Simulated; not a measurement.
# NaSnN (P6_3mc)

Theory: DFT PBE, scalar-relativistic, plane waves, PAW.

Plane waves to 420 eV, a k mesh through Γ of 9×9×4 on the computed 6-atom cell and Gaussian smearing (0.02 eV); no spin polarisation.

The structure is relaxed at this level of theory with its symmetry kept.

```cif
data_structure
_symmetry_space_group_name_H-M 'P6_3mc'
_symmetry_Int_Tables_number 186
_cell_length_a 3.3665
_cell_length_b 3.3665
_cell_length_c 11.0154
_cell_angle_alpha 90.000
_cell_angle_beta 90.000
_cell_angle_gamma 120.000
_cell_volume 108.12
loop_
_atom_site_label
_atom_site_type_symbol
_atom_site_symmetry_multiplicity
_atom_site_Wyckoff_symbol
_atom_site_fract_x
_atom_site_fract_y
_atom_site_fract_z
_atom_site_occupancy
Na1 Na 2 b 0.33333 0.66667 0.24432 1
Sn1 Sn 2 a 0.00000 0.00000 0.00094 1
N1 N 2 b 0.66667 0.33333 0.09938 1
```

```
Space group                                                       : P6_3mc (No. 186)
Volume per atom                                                   : 18.02 Å³
Formation energy from the elements' standard states (uncorrected) : -0.068 eV/atom
Kohn–Sham band gap                                                : 0.92 eV
Löwdin character of the top 1 eV of the valence band              : N 2p 51 %, Sn 5p 28 %, Sn 5s 11 %
Löwdin character of the lowest 1 eV of the conduction band        : Sn 5p 39 %, N 2p 24 %, N 2s 11 %, Na 3s 10 %, Sn 5s 7 %, unprojected 8 %
Bader charges (e)                                                 : Na (2 in the cell) 0.81, Sn (2 in the cell) 0.76, N (2 in the cell) -1.57
```

Cost: 1 run of about 1.8 core-minutes, on Arm Neoverse V2 (shared hosts).